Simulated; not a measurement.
# GeTe: Se on a Te site

A defect calculation: Se on a Te site in GeTe, supercell of 32 sites.

Program: an electronic-structure code. Level of theory: DFT PBE, scalar-relativistic, plane waves, PAW. These are calculated values, not measurements.

**1. The starting structure**

The structure is trigonal, space group R3m (No. 160). The conventional cell has a = 4.226 Å, b = 4.226 Å, c = 10.920 Å, α = 90.00°, β = 90.00°, γ = 120.00°. Around Ge (site symmetry 3m) lie 6 Te at 2.85 to 3.26 Å. Te (site symmetry 3m) is surrounded by 6 Ge at 2.85 to 3.26 Å.

As a file:

```cif
data_structure
_symmetry_space_group_name_H-M 'R3m:H'
_symmetry_Int_Tables_number 160
_cell_length_a 4.2265
_cell_length_b 4.2265
_cell_length_c 10.9195
_cell_angle_alpha 90.000
_cell_angle_beta 90.000
_cell_angle_gamma 120.000
_cell_volume 168.93
loop_
_atom_site_label
_atom_site_type_symbol
_atom_site_symmetry_multiplicity
_atom_site_Wyckoff_symbol
_atom_site_fract_x
_atom_site_fract_y
_atom_site_fract_z
_atom_site_occupancy
Ge1 Ge 3 a 0.00000 0.00000 0.00520 1
Te1 Te 3 a 0.33333 0.66667 0.14046 1
```

It goes back to an entry of the Materials Project.

This cell was relaxed beforehand with the same method: volume 28.15 Å³/atom, gap on the mesh 0.63 eV.

The perfect supercell (rows -1 3 -1; -1 -1 3; 3 -1 -1 in vectors of this cell) was computed beforehand with the same settings: E(σ→0) = -180402.0806 eV for 32 atoms, gap 1.38 eV on its own mesh.

**2. Making the defect**

The atom at (0.776, 0.276, 0.526) of the supercell is replaced. The other atoms start on their ideal sites. Its neighbours are 3 Ge at 2.85 Å, 3 Ge at 3.26 Å.

**3. Relaxing the defect**

input.yaml reads:

```yaml
crystal:
  lattice:
    - [-8.4529877563, 4.8803347566, 3.6398421669]
    - [0.0, -9.7606695132, 3.6398421669]
    - [8.4529877563, 4.8803347566, 3.6398421669]
  atoms:
    - { symbol: Ge, position: [0.2447970139, 0.7447970139, 0.9947970139] }
    - { symbol: Ge, position: [0.4947970139, 0.4947970139, 0.9947970139] }
    - { symbol: Ge, position: [0.7447970139, 0.2447970139, 0.9947970139] }
    - { symbol: Ge, position: [0.9947970139, 0.7447970139, 0.2447970139] }
    - { symbol: Ge, position: [0.9947970139, 0.9947970139, 0.9947970139] }
    - { symbol: Ge, position: [0.2447970139, 0.4947970139, 0.2447970139] }
    - { symbol: Ge, position: [0.4947970139, 0.2447970139, 0.2447970139] }
    - { symbol: Ge, position: [0.7447970139, 0.7447970139, 0.4947970139] }
    - { symbol: Ge, position: [0.7447970139, 0.9947970139, 0.2447970139] }
    - { symbol: Ge, position: [0.9947970139, 0.4947970139, 0.4947970139] }
    - { symbol: Ge, position: [0.2447970139, 0.2447970139, 0.4947970139] }
    - { symbol: Ge, position: [0.4947970139, 0.7447970139, 0.7447970139] }
    - { symbol: Ge, position: [0.4947970139, 0.9947970139, 0.4947970139] }
    - { symbol: Ge, position: [0.7447970139, 0.4947970139, 0.7447970139] }
    - { symbol: Ge, position: [0.9947970139, 0.2447970139, 0.7447970139] }
    - { symbol: Ge, position: [0.2447970139, 0.9947970139, 0.7447970139] }
    - { symbol: Se, position: [0.7762029861, 0.2762029861, 0.5262029861] }
    - { symbol: Te, position: [0.0262029861, 0.0262029861, 0.5262029861] }
    - { symbol: Te, position: [0.2762029861, 0.7762029861, 0.5262029861] }
    - { symbol: Te, position: [0.5262029861, 0.2762029861, 0.7762029861] }
    - { symbol: Te, position: [0.5262029861, 0.5262029861, 0.5262029861] }
    - { symbol: Te, position: [0.7762029861, 0.0262029861, 0.7762029861] }
    - { symbol: Te, position: [0.0262029861, 0.7762029861, 0.7762029861] }
    - { symbol: Te, position: [0.2762029861, 0.2762029861, 0.0262029861] }
    - { symbol: Te, position: [0.2762029861, 0.5262029861, 0.7762029861] }
    - { symbol: Te, position: [0.5262029861, 0.0262029861, 0.0262029861] }
    - { symbol: Te, position: [0.7762029861, 0.7762029861, 0.0262029861] }
    - { symbol: Te, position: [0.0262029861, 0.2762029861, 0.2762029861] }
    - { symbol: Te, position: [0.0262029861, 0.5262029861, 0.0262029861] }
    - { symbol: Te, position: [0.2762029861, 0.0262029861, 0.2762029861] }
    - { symbol: Te, position: [0.5262029861, 0.7762029861, 0.2762029861] }
    - { symbol: Te, position: [0.7762029861, 0.5262029861, 0.2762029861] }
  host:
    lattice:
      - [2.1132469391, 1.2200836891, 3.6398421669]
      - [-2.1132469391, 1.2200836891, 3.6398421669]
      - [0.0, -2.4401673783, 3.6398421669]
    atoms:
      - { symbol: Ge, position: [0.9947970139, 0.9947970139, 0.9947970139] }
      - { symbol: Te, position: [0.5262029861, 0.5262029861, 0.5262029861] }
basis:
  ecutwfc: 420
  xc_grid: 2
kpoints:
  mp_grid: { grid: [2, 2, 2], shift: [0.5, 0.5, 0.5] }
hamiltonian:
  xc: pbe
scf:
  occupations: { method: gaussian, width: 0.01 }
output:
  forces: true
  stress: false
  eigenvalues: true
  charged_corrections: { defect_position: [0.77620299, 0.27620299, 0.52620299] }
relax:
  adjacent_minimum: "off"
  f_tol: 0.025
  max_steps: 45
```

On the command line:

```
$ dft run input.yaml --threads 4 --pin off --max-ram 10240MiB --backend cpu --events-out ev --progress --plain --runs-dir out
```

The log of the run, cut to the lines that bear on the results:

```text
Warning: RAYON_NUM_THREADS=4 ignored (pool sized by the plan → 4); use --threads N
[...]
Pseudopotentials: kind: paw
Pseudopotential: Ge, paw, valence charge 14, recommended cutoff 420 eV (normal), Ge.paw
Pseudopotential: Se, paw, valence charge 16, recommended cutoff 420 eV (normal), Se.paw
Pseudopotential: Te, paw, valence charge 16, recommended cutoff 420 eV (normal), Te.paw
Functional definition: PBE
[...]
Crystal: 32 atoms, lattice volume = 900.935 Å³
Basis set: ecut = 420 eV, 17665 PW (Γ), exchange–correlation on 144×144×144 points (8 copies of the dense FFT grid, shifted against one another)
Bands: 288, of which v1, the nominal top of the filled ones, is band 240 counted from 1 (239 counted from 0)
Symmetry: 6 space group operations
Space group: R3m (ITA 160), of the structure as read, at distance tolerance 9.7e-5 Å
k-points: 2 of 8 (time reversal used)
[...]
SCF iter   1: F=—  HF=-178891.249514 eV  |F-HF|=—  |Δ(HF+E_count)|=         —  Δρ=1.61e-3  dr2=3.44e-2  ethr=1.77e-3  ⟨swp⟩=6.0  Hψ=2099  notcnv=0  defer=2
[...]
relax step   1: F+E_penalty+E_count = -178891.22636678 eV  Δ(F+E_penalty+E_count) = +0.000e0 eV  max|allowed force component| = 6.186e-1 eV/Å  Δτ_max = 0.0000 Å  (6 SCF iters, dr2 threshold 1.56e-5 eV, accepted)
[...]
relax step   4: F+E_penalty+E_count = -178891.38114346 eV  Δ(F+E_penalty+E_count) = -7.281e-3 eV  max|allowed force component| = 4.482e-2 eV/Å  Δτ_max = 0.0219 Å  (5 SCF iters, dr2 threshold 9.85e-7 eV, accepted)
[...]
relax step   5: F+E_penalty+E_count = -178891.38207789 eV  Δ(F+E_penalty+E_count) = -9.344e-4 eV  max|allowed force component| = 9.270e-3 eV/Å  Δτ_max = 0.0197 Å  (6 SCF iters, accepted)
SCF converged after 6 iterations
Free energy (F): -178891.382078 eV
[...]
E sigma→0 (E₀):  -178891.382078 eV
Fermi energy:    8.825488 eV
[...]
--- Forces (eV/Å), atoms counted from 1 ---
  atom   1  Ge     0.00000000     0.00000000    -0.00051976
  atom   2  Ge    -0.00260393     0.00058891    -0.00574754
  atom   3  Ge     0.00189140     0.00109200    -0.00154722
  atom   4  Ge     0.00181197     0.00196062    -0.00574754
  atom   5  Ge    -0.00079196    -0.00254952    -0.00574754
  atom   6  Ge     0.00260393     0.00058891    -0.00574754
  atom   7  Ge     0.00000000    -0.00196213    -0.00240547
  atom   8  Ge     0.00000000    -0.00218400    -0.00154722
[...]
```

**4. The log goes on: Se on a Te site (a), charge +0, atoms relaxed at the host's cell**

Output, continued, cut to the lines that bear on the results:

```text
  atom  15  Ge     0.00000000     0.00072123    -0.00475806
  atom  16  Ge     0.00079196    -0.00254952    -0.00574754
  atom  17  Se     0.00000000     0.00000000     0.00058967
  atom  18  Te    -0.00081025     0.00108659     0.00104319
  atom  19  Te    -0.00182274    -0.00105236     0.00434373
  atom  20  Te     0.00134614     0.00015841     0.00104319
  atom  21  Te     0.00053589    -0.00124499     0.00104319
  atom  22  Te     0.00081025     0.00108659     0.00104319
[...]
--- Band table (eV) ---
[...]
--- Relaxed structure (5 steps of the walk, 5 accepted, 0 SCFs on fresh bases) ---
  F+E_penalty+E_count = -178891.38207789 eV   max|allowed force component| = 9.270e-3 eV/Å
  atoms:
    - { symbol: Ge, position: [0.24637442616077898, 0.746374426160779, 0.9963744261607789] }
    - { symbol: Ge, position: [0.4961185661798587, 0.49419789067541964, 0.9950747849280259] }
[...]
    - { symbol: Te, position: [0.7765517920473969, 0.028052514215618884, 0.7748803739692272] }
    - { symbol: Te, position: [0.0273542523532615, 0.7783491389886636, 0.7773542523532615] }
    - { symbol: Te, position: [0.2762101961428402, 0.27543831653980544, 0.026210196142840203] }
    - { symbol: Te, position: [0.2783491389886634, 0.5273542523532615, 0.7773542523532615] }
    - { symbol: Te, position: [0.5248701778884102, 0.024870177888410006, 0.024244605793214496] }
    - { symbol: Te, position: [0.7754383165398053, 0.7762101961428403, 0.026210196142840203] }
    - { symbol: Te, position: [0.02488037396922707, 0.2765517920473968, 0.27805251421561905] }
    - { symbol: Te, position: [0.0273542523532615, 0.5273542523532616, 0.02834913898866348] }
    - { symbol: Te, position: [0.2742446057932145, 0.02487017788841006, 0.27487017788841006] }
    - { symbol: Te, position: [0.5248701778884101, 0.7742446057932146, 0.2748701778884101] }
    - { symbol: Te, position: [0.7765517920473968, 0.524880373969227, 0.27805251421561905] }
```

It took 2.4 min on 4 threads of Arm Neoverse V1, shared host; peak memory 2.7 GiB.

Relaxation path:

```tsv
step	energy from step 1 (eV/cell)	largest force component (eV/Å)
1	0.0000	0.6186
2	-0.1130	0.2187
3	-0.1475	0.0887
4	-0.1548	0.0448
5	-0.1557	0.0093
```

Step 1 is the start.

The largest move, 0.14 Å, is shared by several atoms, Ge15 among them.

**5. Putting the energies together**

| charge | E(defect cell) - E(host) (eV) | formation energy (eV) | moment over the host's (μB) | largest move (Å) | neighbours |
| --- | --- | --- | --- | --- | --- |
| 0 | 1510.698 | -0.18 | 0.00 | 0.14 | 3 Ge at 2.66 Å, 3 Ge at 3.36 Å |

Atoms are taken from and returned to the elements' standard states: Te -6979.958 eV, Se -5469.079 eV an atom at this level.

**6. Results**

| quantity | value |
| --- | --- |
| formation energy, neutral | -0.18 eV |
| nearest atoms after relaxation, one image of each, neutral | 3 Ge at 2.66 Å, 3 Ge at 3.36 Å |

What this shows: The formation energy is negative (-0.18 eV) against the pure elements; that shows a strong bond to the host, and competing compounds set the real limit. Spin polarisation was off in the neutral run, so a moment could not show there. With 32 host sites the defect feels its images, so energies are good to tenths of an eV at best. A distortion of lower symmetry was not tried. Spin-orbit coupling is left out, which matters for the bands of Te.
